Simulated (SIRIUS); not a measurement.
Input of a SIRIUS 7.12.0 run:

sirius.json

```json
{
  "control": {
    "processing_unit": "cpu",
    "verbosity": 2,
    "num_bands_to_print": 35,
    "print_forces": true,
    "print_stress": true
  },
  "parameters": {
    "electronic_structure_method": "pseudopotential",
    "xc_functionals": ["XC_GGA_X_PBE_SOL", "XC_GGA_C_PBE_SOL"],
    "gk_cutoff": 9.6,
    "pw_cutoff": 19.2,
    "ngridk": [10, 10, 5],
    "shiftk": [0, 0, 0],
    "smearing": "fermi_dirac",
    "smearing_width": 0.0018374661,
    "num_bands": 35,
    "num_mag_dims": 0,
    "num_dft_iter": 100,
    "energy_tol": 1e-08,
    "density_tol": 1e-06
  },
  "iterative_solver": {
    "type": "davidson",
    "min_tolerance": 1e-10
  },
  "mixer": {
    "type": "anderson",
    "beta": 0.7,
    "max_history": 8
  },
  "settings": {
    "tol_ne": 1e-10,
    "pseudo_grid_cutoff": 6.5
  },
  "unit_cell": {
    "lattice_vectors": [
      [4.430746358104, -3.237856741934, 0.0],
      [4.430746358104, 3.237856741934, 0.0],
      [-1.626212046682, 0.0, 9.560949127168]
    ],
    "atom_coordinate_units": "lattice",
    "atom_types": ["Cu", "O"],
    "atom_files": {
      "O": "O.json",
      "Cu": "Cu.json"
    },
    "atoms": {
      "Cu": [
        [0.505702, -0.009996, 0.495236],
        [0.011543, 0.501015, -0.002723]
      ],
      "O": [
        [0.400118, 0.577525, 0.760988],
        [0.576347, 0.414077, 0.25814]
      ]
    }
  }
}
```

Potentials or basis: PseudoDojo 0.4.1 PBEsol standard (scalar relativistic).

The run is started by

```bash
$ upf_to_json O.upf
$ upf_to_json Cu.upf
$ OMP_NUM_THREADS=4 sirius.scf --input=sirius.json --output=out.json --task=0
```

Estimate the band gap on the k mesh.

none (metal or under the smearing width).

Predict the largest force.

1.565 eV/Å.

Estimate the pressure.

-2.1 GPa.

Forces in eV/Å, atoms in the order of the input:
```
Cu  -0.206  0.228  0.818
Cu  -1.068  0.489  0.773
O    0.865 -0.844 -0.994
O    0.409  0.126 -0.597
```

Caveat: the run has no spin polarisation; semilocal functionals often make such compounds metallic where correlation or magnetic order opens a gap, which also shifts bond lengths.

Timing: the PBEsol single point behind this (4 atoms in its input) took 3 min of wall time on 4 threads of Intel Xeon 6975P-C (Granite Rapids). The host was shared with other jobs, which can slow a run.
